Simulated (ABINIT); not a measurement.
# Nb (Im-3m) in ABINIT: notebook

The runs below take Nb through band structure, with PW91, WC, PBE.

Program: ABINIT 10.8.3 (patched build). These are calculated values, not measurements. Logs are shortened: lines on timing, memory, paths and dates and some standing lists are left out, and cuts for length are marked. The log counts tension as positive stress, the text compression.

### 1 Starting point

Symmetry: Im-3m, No. 229, cubic system. The conventional cell has a = 3.328 Å, b = 3.328 Å, c = 3.328 Å, α = 90.00°, β = 90.00°, γ = 90.00°. Nb (site symmetry m-3m) has 8 Nb at 2.88 Å as nearest neighbours.

### 2 Band structure, PW91

Input file run.abi:

```
ndtset 2

pp_dirpath "./"
pseudos "Nb.GGA_PBE-JTH.xml"

acell 5.4462775076 5.4462775076 5.4462775076
rprim
    -0.5773502692     0.5773502692     0.5773502692
     0.5773502692    -0.5773502692     0.5773502692
     0.5773502692     0.5773502692    -0.5773502692
ntypat 1
znucl 41
natom 1
typat 1
xred
     0.0000000000     0.0000000000     0.0000000000

ecut 19.0
pawecutdg 38.0
pawxcdev 0

ixc -109134

occopt 3
tsmear 0.05 eV

nstep 100

iomode 3
prtwf 0
prteig 0
prtebands 0
prtden1 1

kptopt1 1
ngkpt1 11 11 11
nshiftk1 1
shiftk1 0.0 0.0 0.0
nband1 11
tolvrs1 1.0e-9

iscf2 -2
getden2 1
nband2 17
nbdbuf2 4
tolwfr2 1.0e-11
kptopt2 -5
ndivsm2 5
prteig2 1
kptbounds2
     0.0000000000     0.0000000000     0.0000000000
     0.5000000000    -0.5000000000     0.5000000000
     0.0000000000     0.0000000000     0.5000000000
     0.0000000000     0.0000000000     0.0000000000
     0.2500000000     0.2500000000     0.2500000000
     0.5000000000    -0.5000000000     0.5000000000
```

Potentials or basis: JTH PAW PBE v2.0.

Command:

```sh
> abinit run.abi > log 2>&1
```

run.abo:

```text
.Version 10.8.3 of ABINIT
 DATASET    1 : space group Im -3 m (#229); Bravais cI (body-center cubic)
================================================================================
 Values of the parameters that define the memory need for DATASET  1.
     intxc =       0    ionmov =       0      iscf =      17    lmnmax =      18
     lnmax =       6     mgfft =      24  mpssoang =       3    mqgrid =    3001
     natom =       1  nloc_mem =       2    nspden =       1   nspinor =       1
    nsppol =       1      nsym =      48    n1xccc =       1    ntypat =       1
    occopt =       3   xclevel =       2
       mpw =         499          nfft =       13824          nkpt =          56
 PAW method is used; the additional fine FFT grid is defined by:
   mgfftf=        32    nfftf =     32768
================================================================================
================================================================================

 DATASET    2 : space group Im -3 m (#229); Bravais cI (body-center cubic)
================================================================================
 Values of the parameters that define the memory need for DATASET  2.
     intxc =       0    ionmov =       0      iscf =      -2    lmnmax =      18
     lnmax =       6     mgfft =      24  mpssoang =       3    mqgrid =    3001
     natom =       1  nloc_mem =       2    nspden =       1   nspinor =       1
    nsppol =       1      nsym =      48    n1xccc =       1    ntypat =       1
    occopt =       3   xclevel =       2
       mpw =         502          nfft =       13824          nkpt =          30
 PAW method is used; the additional fine FFT grid is defined by:
   mgfftf=        32    nfftf =     32768
================================================================================
================================================================================

--------------------------------------------------------------------------------
------------- Echo of variables that govern the present computation ------------
--------------------------------------------------------------------------------
 -outvars: echo values of preprocessed input variables --------
            acell      5.4462775076E+00  5.4462775076E+00  5.4462775076E+00 Bohr
              amu      9.29063800E+01
             ecut      1.90000000E+01 Hartree
           getden1          0
           getden2          1
             iscf1         17
             iscf2         -2
                       outvar_i_n : Printing only first  50 k-points.
              ixc     -109134
           jdtset        1    2
                       outvar_i_n : Printing only first  50 k-points.
           kptopt1          1
           kptopt2         -5
         kptrlatt       11    0    0      0   11    0      0    0   11
          kptrlen1     5.99090526E+01
          kptrlen2     3.00000000E+01
            natom           1
            nband1         11
            nband2         17
           nbdbuf1          0
           nbdbuf2          4
           ndtset           2
           ndivsm1          0
           ndivsm2          5
            ngfft          24      24      24
          ngfftdg          32      32      32
             nkpt1         56
             nkpt2         30
            nstep         100
             nsym          48
           ntypat           1
                       prtocc : prtvol=0, do not print more k-points.
           occopt           3
        pawecutdg      3.80000000E+01 Hartree
         pawxcdev           0
        prtebands           0
           prteig1          0
           prteig2          1
            prtwf           0
            rprim     -5.7735026920E-01  5.7735026920E-01  5.7735026920E-01
                       5.7735026920E-01 -5.7735026920E-01  5.7735026920E-01
                       5.7735026920E-01  5.7735026920E-01 -5.7735026920E-01
           shiftk1     0.00000000E+00  0.00000000E+00  0.00000000E+00
           shiftk2     5.00000000E-01  5.00000000E-01  5.00000000E-01
          spgroup         229
           tolvrs1     1.00000000E-09
           tolvrs2     0.00000000E+00
           tolwfr1     0.00000000E+00
           tolwfr2     1.00000000E-11
           tsmear      1.83746611E-03 Hartree
            typat      1
           useylm           1
                       outvars : Printing only first  50 k-points.
            znucl       41.00000

================================================================================

 chkinp: Checking input parameters for consistency, jdtset=   1.

 chkinp: Checking input parameters for consistency, jdtset=   2.

[... 170 lines left out ...]
Total energy (eV)   : -1.03965557784021E+05
Total energy DC (eV): -1.03965558442493E+05
...

 Cartesian components of stress tensor (hartree/bohr^3)
  sigma(1 1)=  8.39794012E-05  sigma(3 2)=  0.00000000E+00
  sigma(2 2)=  8.39794012E-05  sigma(3 1)=  0.00000000E+00
  sigma(3 3)=  8.39794012E-05  sigma(2 1)=  0.00000000E+00

-Cartesian components of stress tensor (GPa)         [Pressure= -2.4708E+00 GPa]
- sigma(1 1)=  2.47075928E+00  sigma(3 2)=  0.00000000E+00
- sigma(2 2)=  2.47075928E+00  sigma(3 1)=  0.00000000E+00
- sigma(3 3)=  2.47075928E+00  sigma(2 1)=  0.00000000E+00

================================================================================
== DATASET  2 ==================================================================

--- !DatasetInfo
iteration_state: {dtset: 2, }
dimensions: {natom: 1, nkpt: 30, mband: 17, nsppol: 1, nspinor: 1, nspden: 1, mpw: 502, }
cutoff_energies: {ecut:  19.0, pawecutdg:  38.0, }
electrons: {nelect:   1.30000000E+01, charge:   0.00000000E+00, occopt:   3.00000000E+00, tsmear:   1.83746611E-03, }
meta: {optdriver: 0, ionmov: 0, optcell: 0, iscf: -2, paral_kgb: 0, }
...

 mkfilename : getden/=0, take file _DEN from output of DATASET   1.

 Real(R)+Recip(G) space primitive vectors, cartesian coordinates (Bohr,Bohr^-1):
 R(1)= -3.1444098  3.1444098  3.1444098  G(1)=  0.0000000  0.1590124  0.1590124
 R(2)=  3.1444098 -3.1444098  3.1444098  G(2)=  0.1590124  0.0000000  0.1590124
 R(3)=  3.1444098  3.1444098 -3.1444098  G(3)=  0.1590124  0.1590124  0.0000000
 Unit cell volume ucvol=  1.2435905E+02 bohr^3
 Angles (23,13,12)=  1.09471221E+02  1.09471221E+02  1.09471221E+02 degrees

 Coarse grid specifications (used for wave-functions):

 getcut: wavevector=  0.0000  0.0000  0.0000  ngfft=  24  24  24
         ecut(hartree)=     19.000   => boxcut(ratio)=   2.24579

 getcut : COMMENT -
  Note that boxcut > 2.2 ; recall that boxcut=Gcut(box)/Gcut(sphere) = 2
  is sufficient for exact treatment of convolution.
  Such a large boxcut is a waste : you could raise ecut
  e.g. ecut=   23.957015 Hartrees makes boxcut=2

 Fine grid specifications (used for densities):

 getcut: wavevector=  0.0000  0.0000  0.0000  ngfft=  32  32  32
         ecut(hartree)=     38.000   => boxcut(ratio)=   2.11942
--------------------------------------------------------------------------------

================================================================================
 Non-SCF case, kpt    1 (  0.00000  0.00000  0.00000), residuals and eigenvalues=
  2.97E-12  5.35E-12  2.04E-12  2.48E-12  2.66E-12  1.13E-12  4.78E-12  7.04E-12
  2.15E-12  4.52E-12  6.12E-12  1.84E-12  2.52E-12  9.14E-08  1.05E-06  3.67E-12
  7.19E-11
 -1.5025E+00 -5.9653E-01 -5.9653E-01 -5.9653E-01  2.8294E-01  5.1062E-01
  5.1062E-01  5.1062E-01  6.1481E-01  6.1481E-01  1.0184E+00  1.0184E+00
  1.0184E+00  1.4074E+00  1.4074E+00  1.5054E+00  1.5054E+00
 Non-SCF case, kpt    2 (  0.07143 -0.07143  0.07143), residuals and eigenvalues=
  2.29E-12  6.36E-12  3.14E-12  7.83E-12  7.53E-12  1.50E-12  2.22E-12  3.96E-12
  5.59E-12  1.07E-12  9.11E-13  3.14E-12  5.12E-12  1.95E-12  2.90E-09  8.49E-09
  7.16E-07
[... 185 lines left out ...]
 Non-SCF case, kpt   29 (  0.45833 -0.37500  0.45833), residuals and eigenvalues=
  4.34E-12  7.12E-12  4.79E-12  2.70E-12  8.91E-12  2.68E-12  3.39E-12  5.28E-12
  8.39E-12  2.72E-12  7.62E-12  9.20E-12  8.69E-12  1.24E-12  1.14E-12  8.93E-12
  5.50E-06
 -1.4890E+00 -6.2874E-01 -6.2874E-01 -6.2438E-01  3.7667E-01  3.7667E-01
  6.2663E-01  6.8052E-01  6.8052E-01  8.4613E-01  8.4613E-01  8.6069E-01
  1.2058E+00  1.2245E+00  1.2245E+00  1.3213E+00  1.6503E+00
 Non-SCF case, kpt   30 (  0.50000 -0.50000  0.50000), residuals and eigenvalues=
  5.38E-12  4.20E-12  3.78E-12  6.38E-12  2.14E-12  4.56E-12  3.02E-12  3.33E-12
  2.58E-12  5.08E-12  2.89E-12  6.60E-12  3.01E-12  5.73E-12  8.50E-12  9.30E-12
  2.22E-08
 -1.4885E+00 -6.2831E-01 -6.2831E-01 -6.2831E-01  3.6612E-01  3.6612E-01
  6.9708E-01  6.9708E-01  6.9708E-01  8.2472E-01  8.2472E-01  8.2472E-01
  1.1629E+00  1.2413E+00  1.2413E+00  1.2988E+00  1.7267E+00

--- !ResultsGS
iteration_state: {dtset: 2, }
comment   : Summary of ground state results
lattice_vectors:
- [ -3.1444098,   3.1444098,   3.1444098, ]
- [  3.1444098,  -3.1444098,   3.1444098, ]
- [  3.1444098,   3.1444098,  -3.1444098, ]
lattice_lengths: [   5.44628,    5.44628,    5.44628, ]
lattice_angles: [109.471, 109.471, 109.471, ] # degrees, (23, 13, 12)
lattice_volume:   1.2435905E+02
convergence: {deltae:  0.000E+00, res2:  0.000E+00, residm:  9.950E-12, diffor:  0.000E+00, }
etotal    :  -5.75923040E+01
entropy   :   0.00000000E+00
fermie    :   4.96426503E-01
cartesian_stress_tensor: null
pressure_GPa: null
xred      :
- [  0.0000E+00,   0.0000E+00,   0.0000E+00, Nb]
cartesian_forces: null
force_length_stats: {min: null, max: null, mean: null, }
...

 Integrated electronic density in atomic spheres:
 ------------------------------------------------
 Atom  Sphere_radius  Integrated_density
    1        2.22094         10.15909394

================================================================================

 ----iterations are completed or convergence reached----

 Mean square residual over all n,k,spin=   44.800E-13; max=  99.501E-13
 reduced coordinates (array xred) for    1 atoms
       0.000000000000      0.000000000000      0.000000000000

 cartesian coordinates (angstrom) at end:
    1      0.00000000000000     0.00000000000000     0.00000000000000
 length scales=  5.446277507600  5.446277507600  5.446277507600 bohr
              =  2.882045939320  2.882045939320  2.882045939320 angstroms
 Eigenvalues (hartree) for nkpt=  30  k points:
 kpt#   1, nband= 17, wtk=  1.00000, kpt=  0.0000  0.0000  0.0000 (reduced coord)
  -1.50247   -0.59653   -0.59653   -0.59653    0.28294    0.51062    0.51062    0.51062
   0.61481    0.61481    1.01842    1.01842    1.01842    1.40743    1.40743    1.50538
   1.50538
 kpt#   2, nband= 17, wtk=  1.00000, kpt=  0.0714 -0.0714  0.0714 (reduced coord)
  -1.50168   -0.59989   -0.59804   -0.59804    0.29782    0.50932    0.50932    0.51740
   0.59336    0.62229    1.03829    1.04396    1.04396    1.27892    1.43265    1.48872
   1.48872
 kpt#   3, nband= 17, wtk=  1.00000, kpt=  0.1429 -0.1429  0.1429 (reduced coord)
  -1.49951   -0.60820   -0.60232   -0.60232    0.33762    0.50987    0.50987    0.53721
   0.54352    0.64090    1.08238    1.11145    1.11145    1.13235    1.42111    1.42111
   1.50799
 kpt#   4, nband= 17, wtk=  1.00000, kpt=  0.2143 -0.2143  0.2143 (reduced coord)
  -1.49651   -0.61752   -0.60861   -0.60861    0.38712    0.48713    0.52077    0.52077
   0.56846    0.65908    1.04286    1.12991    1.17327    1.17327    1.35106    1.35106
   1.54081
 kpt#   5, nband= 17, wtk=  1.00000, kpt=  0.2857 -0.2857  0.2857 (reduced coord)
[... 89 lines left out ...]
   0.63324    0.87302    0.89889    0.89889    1.19018    1.19018    1.22551    1.50404
   1.56952
 kpt#  28, nband= 17, wtk=  1.00000, kpt=  0.4167 -0.2500  0.4167 (reduced coord)
  -1.49047   -0.62962   -0.62962   -0.61481    0.40525    0.40525    0.52621    0.65243
   0.65243    0.87858    0.88251    0.88251    1.19369    1.19369    1.27481    1.40261
   1.53759
 kpt#  29, nband= 17, wtk=  1.00000, kpt=  0.4583 -0.3750  0.4583 (reduced coord)
  -1.48904   -0.62874   -0.62874   -0.62438    0.37667    0.37667    0.62663    0.68052
   0.68052    0.84613    0.84613    0.86069    1.20578    1.22446    1.22446    1.32133
   1.65032
 kpt#  30, nband= 17, wtk=  1.00000, kpt=  0.5000 -0.5000  0.5000 (reduced coord)
  -1.48846   -0.62831   -0.62831   -0.62831    0.36612    0.36612    0.69708    0.69708
   0.69708    0.82472    0.82472    0.82472    1.16294    1.24127    1.24127    1.29879
   1.72671

== END DATASET(S) ==============================================================
================================================================================

 -outvars: echo values of variables after computation  --------
            acell      5.4462775076E+00  5.4462775076E+00  5.4462775076E+00 Bohr
           etotal1    -5.7592303995E+01
            fcart1    -0.0000000000E+00 -0.0000000000E+00 -0.0000000000E+00
            rprim     -5.7735026920E-01  5.7735026920E-01  5.7735026920E-01
                       5.7735026920E-01 -5.7735026920E-01  5.7735026920E-01
                       5.7735026920E-01  5.7735026920E-01 -5.7735026920E-01
           strten1     8.3979401166E-05  8.3979401166E-05  8.3979401166E-05
                       0.0000000000E+00  0.0000000000E+00  0.0000000000E+00
 Calculation completed.
```

It took 16 s on 1 thread of AMD EPYC 7R43 (Zen 3), shared host; peak memory 0.1 GiB.

Results:

```yaml
Free_energy: -1567.1664 eV
Pressure: -2.5 GPa
Band_gap_on_the_k_mesh: none (metal or under the smearing width)
Valence_electrons_inside_the_program's_atomic_spheres: Nb 10.16 (radii [1.1753] Å)
```

Levels at the corners of the path, in eV from the Fermi level:
```
point  band 3  band 4  band 5  band 6  band 7  band 8  band 9  band 10
    Γ  -29.74  -29.74   -5.81    0.39    0.39    0.39    3.22     3.22
    H  -30.61  -30.61   -3.55   -3.55    5.46    5.46    5.46     8.93
    N  -30.14  -29.75   -3.58   -1.57    2.25    3.24    3.90     6.20
    Γ  -29.74  -29.74   -5.81    0.39    0.39    0.39    3.22     3.22
    P  -30.38  -30.38   -1.04   -1.04   -1.04    4.02    4.02     9.21
    H  -30.61  -30.61   -3.55   -3.55    5.46    5.46    5.46     8.93
```

Caveat: the PAW data sets were made with another functional, which shifts forces and pressure a little.

### 3 Band structure, WC

run.abi, as its differences from that of step 2:

```diff
@@ -21,3 +21,3 @@
 
-ixc -109134
+ixc 23
```

Potentials or basis: JTH PAW PBE v2.0.

Command:

```sh
> abinit run.abi > log 2>&1
```

Run time: 17 s. Hardware: 1 thread of AMD EPYC 7R43 (Zen 3), shared host; peak memory 0.1 GiB.

It converged, with:

| Property | Result |
| --- | --- |
| Free energy | -1566.5026 eV |
| Pressure | -7.2 GPa |
| Band gap on the k mesh | none (metal or under the smearing width) |
| Valence electrons inside the program's atomic spheres | Nb 10.15 (radii [1.1753] Å) |

Levels at the corners of the path, in eV from the Fermi level:
```csv
point,band 4,band 5,band 6,band 7,band 8,band 9
Γ,-29.68,-5.85,0.40,0.40,0.40,3.23
H,-30.55,-3.56,-3.56,5.51,5.51,5.51
N,-29.69,-3.60,-1.56,2.23,3.25,3.92
Γ,-29.68,-5.85,0.40,0.40,0.40,3.23
P,-30.32,-1.04,-1.04,-1.04,4.05,4.05
H,-30.55,-3.56,-3.56,5.51,5.51,5.51
```

Caveat: the PAW data sets were made with another functional, which shifts forces and pressure a little.

### 4 Band structure, PBE

run.abi, as its differences from that of step 3:

```diff
@@ -17,7 +17,7 @@
 
-ecut 19.0
-pawecutdg 38.0
+ecut 16.0
+pawecutdg 32.0
 pawxcdev 0
 
-ixc 23
+ixc 11
```

Command:

```sh
> abinit run.abi > log 2>&1
```

Wall time 11 s (1 thread of AMD EPYC 7R43 (Zen 3), shared host); peak memory 0.09 GiB.

It converged, with:

```
Free energy                                           : -1565.4796 eV
Pressure                                              : -2.5 GPa
Band gap on the k mesh                                : none (metal or under the smearing width)
Valence electrons inside the program's atomic spheres : Nb 10.13 (radii [1.1753] Å)
```

Levels at the corners of the path, in eV from the Fermi level:
```tsv
point	band 2	band 3	band 4	band 5	band 6	band 7	band 8	band 9	band 10	band 11
Γ	-29.72	-29.72	-29.72	-5.84	0.40	0.40	0.40	3.24	3.24	14.16
H	-30.59	-30.59	-30.59	-3.56	-3.56	5.48	5.48	5.48	8.91	8.91
N	-30.98	-30.12	-29.73	-3.59	-1.56	2.21	3.26	3.92	6.22	11.56
Γ	-29.72	-29.72	-29.72	-5.84	0.40	0.40	0.40	3.24	3.24	14.16
P	-30.36	-30.36	-30.36	-1.04	-1.04	-1.04	4.05	4.05	9.24	11.70
H	-30.59	-30.59	-30.59	-3.56	-3.56	5.48	5.48	5.48	8.91	8.91
```

[end of part 1 of 2]
